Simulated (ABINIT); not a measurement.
Runs of ABINIT 10.8.3 (patched build) on TiSe2. The structure is trigonal, space group P-3m1 (No. 164). The conventional cell has a = 3.536 Å, b = 3.536 Å, c = 6.004 Å, α = 90.00°, β = 90.00°, γ = 120.00°. Se (site symmetry 3m) has 3 Ti at 2.55 Å as nearest neighbours. Ti (site symmetry -3m) has 6 Se at 2.55 Å as nearest neighbours. 

```csv
task,level,potentials or basis,k mesh,cutoff (eV),fine-grid cutoff,gap on the mesh (eV),pressure (GPa),largest force (eV/Å)
band structure,revPBE,JTH PAW PBE v2.0,9 × 9 × 5,408,816.342 eV,none,(a),0.14
single point,PBEsol,PseudoDojo NC SR PBEsol v0.4.1 standard,7 × 7 × 4,1061,-,none,(c),0.09
single point,LDA,PseudoDojo NC SR LDA v0.4.1 standard,7 × 7 × 4,1061,-,none,(b),0.27
band structure,HCTH407,JTH PAW PBE v2.0,9 × 9 × 5,408,816.342 eV,none,3.3,0.28
```

Alike in all rows: no spin polarisation; cell as given; smearing fermi-dirac 0.05 eV.

Task: Fill in the values left out.

Result: (a) 3.2; (b) -5.3; (c) -2.9.

Caveats: the PAW data sets were made with another functional, which shifts forces and pressure a little (some runs); this functional lacks dispersion, which binds the layers, so the pressure and a relaxed spacing across them are unreliable (some runs).

A k mesh can miss the band edges, and the runs leave out spin-orbit coupling on Se.

A gap of «none» marks a metal or a gap under the smearing width.

The runs don't all hold the same shells in valence.

Wall time of the runs with 3 atoms in the input: revPBE band structure, 67 s; HCTH407 band structure, 78 s; LDA single point, 2.6 min; PBEsol single point, 2.6 min. They ran on one thread of Arm Neoverse V1 or Arm Neoverse V2. Launch command: `abinit run.abi > log 2>&1`. This isn't a like-for-like benchmark. The hosts were shared with other jobs, which can slow a run.
